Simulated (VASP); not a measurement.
Mn:

```xyz
1
Lattice="-1.5405 1.5405 1.5405 1.5405 -1.5405 1.5405 1.5405 1.5405 -1.5405" Properties=species:S:1:pos:R:3 pbc="T T T"
Mn    0.0000    0.0000    0.0000
```

This isn't the form of Mn at room conditions, which is a 58-atom cubic cell.

```yaml
Program: VASP 6.6.1
Task: single point
Functional: PBE
Potentials_or_basis: VASP PAW PBE potentials, release 64 (Mn_pv)
Cutoff: 520 eV
k_mesh: 12 × 12 × 12
Occupations: fermi-dirac, width 0.05 eV
Spin: collinear spin, ferromagnetic start
Starting_moments: "[4.0] μB"
```

On this cell: pressure -10.2 GPa; net moment 3.05 μB per cell; site moments Mn +2.97 μB; band gap on the k mesh none (metal or under the smearing width).

The same run follows on a disturbed copy (cell strained at random at fixed volume):

```
Mn
1.0
    -1.54057    1.49435    1.53554
     1.52526   -1.52165    1.54754
     1.58013    1.56121   -1.56284
Mn
1
Cartesian
  -0.0378 -0.0568 -0.0632
```

Q: What changes?

A: The energy (extrapolated to zero smearing) moves by +3.4 meV/atom; pressure -10.3 GPa; net moment 3.04 μB per cell; site moments Mn +2.96 μB; band gap on the k mesh none (metal or under the smearing width).

Stress tensor (GPa, compression positive):
```
 -9.95  -1.83   0.70
 -1.83 -10.71   1.23
  0.70   1.23 -10.24
```

Caveats: the cell was measured hot, at 1413 K.

Time and hardware: of two timed runs behind this (PBE single point), the shorter took 37 s of wall time and the longer 5.8 min, on one MPI rank of Intel Xeon Platinum 8488C (Sapphire Rapids). Launch command: `mpirun -np 1 vasp_std > vasp.out`. The hosts were shared with other jobs, which can slow a run.
